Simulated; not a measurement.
## TaAs: experiment and calculation

**What was measured.**

“Comparative ^181Ta-NQR Study of Weyl Monopnictides TaAs and TaP: Relevance of Weyl Fermion Excitations”, 2023, arxiv:2307.16009 reports, for a powder of TaAs at 300 K: lattice constant a 3.43752 Å; lattice constant c 11.6476 Å.

The results are compared with them further down.

Computed with DFT PBEsol, scalar-relativistic, plane waves, PAW.

Settings: cutoff 420 eV, Γ-centred mesh 18×18×18 on the computed 4-atom cell, Gaussian smearing of 0.10 eV; no spin polarisation.

Relaxed structure, symmetry kept:

```
CELL_PARAMETERS angstrom
-1.71435 1.71435 5.79113
1.71435 -1.71435 5.79113
1.71435 1.71435 -5.79113
ATOMIC_POSITIONS crystal
Ta 0.50031 0.00031 0.50000
Ta 0.75031 0.75031 0.00000
As 0.08229 0.58229 0.50000
As 0.33229 0.33229 0.00000
```

```json
{
  "Space group": "I4_1md (No. 109)",
  "Volume per atom": "17.02 Å³",
  "Formation energy from the elements' standard states (uncorrected)": "-0.615 eV/atom",
  "Kohn–Sham band gap": "zero, with almost no states at the Fermi level",
  "Density of states at the Fermi level": "0.01 states/eV per cell (so small that it hangs on the mesh: a semimetal, or crossings between mesh points)",
  "Löwdin character within 0.5 eV of the Fermi level": "Ta 5d 86 %, As 4p 10 %",
  "Bulk modulus": "189 GPa",
  "Its pressure derivative": "4.3",
  "Bader charges (e)": "Ta (2 in the cell) 1.07, As (2 in the cell) -1.07"
}
```

Spin-orbit coupling is left out, which matters for the bands of heavy elements.

Measured lattice constant a of TaAs: 3.43752 Å (300 K; powder; the paper above). This calculation gives 3.429 Å (-0.3 %). 3 values of this kind are on record (3.43349 to 3.43752 Å); this one was drawn at random among those near their median. Measured lattice constant c of TaAs: 11.6476 Å (300 K; powder; the paper above). This calculation gives 11.582 Å (-0.6 %). 3 values of this kind are on record (11.633 to 11.6476 Å); this one was drawn at random among those near their median. The calculation is for 0 K without zero-point motion.

Run times: 10 of the runs behind this took 4.1 s to 11 min of wall time each (median 2.1 min), on 1 to 4 threads of AMD EPYC 9R45 (Zen 5) or Arm Neoverse V1 (where recorded). Of these: PBEsol fixed-volume relaxation (7 runs), 2 to 2.9 min each on one thread; PBEsol single point, 11 min on one thread. Launch command of the longest: `dft run input.yaml --threads 1 --pin off --max-ram 2560MiB --backend cpu --events-out ev --progress --plain --runs-dir out`. The times give a sense of scale, and aren't a controlled comparison. Some hosts were shared, so the times are rough. The program was a development build.
